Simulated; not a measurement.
The system is CoPd.

```xyz
2
Lattice="1.3459 0.7771 4.2939 -1.3459 0.7771 4.2939 0.0000 -1.5541 4.2939" Properties=species:S:1:pos:R:3 pbc="T T T"
Pd    0.0000    0.0000    6.4409
Co    0.0000    0.0000    0.0000
```

The cell comes from a database or a generator and needn't be the stable form of this composition.

Base run:

| Quantity | Value |
| --- | --- |
| Program | unnamed code |
| Functional | PBEsol |
| Potentials or basis | all-electron LAPW, scalar-relativistic |
| Cutoff | 280 eV |
| Density cutoff | 1120 eV |
| Basis error allowed | 0.001 eV/atom |
| k mesh | 11 × 11 × 11 |
| Occupations | fermi-dirac, width 0.05 eV |
| Spin | collinear spin, ferromagnetic start |
| Starting moments | [0.0, 2.0] μB |

Its results: pressure -10.1 GPa; net moment 2.19 μB per cell; site moments Pd +0.29; Co +1.97 μB.

Problem. The run is repeated on the same cell with these changes: potentials or basis from all-electron LAPW, scalar-relativistic to all-electron LAPW, non-relativistic. What comes out?

Solution. Pressure -3.0 GPa; net moment 2.14 μB per cell; site moments Pd +0.26; Co +1.95 μB.

Caveats: relativity is left out, which matters for the heavier elements (some runs).

Not every run made on this cell is shown here.

Of two timed runs behind this (PBEsol band structure; inputs of 2 atoms), the shorter needed 46 s of wall time and the longer 57 s, on 2 threads of Arm Neoverse V2. Launch command: `dft run input.yaml --threads 2 --pin off --max-ram 6144MiB --backend cpu --events-out ev --progress --plain --runs-dir out`. The hosts were shared, and the program was a development build.
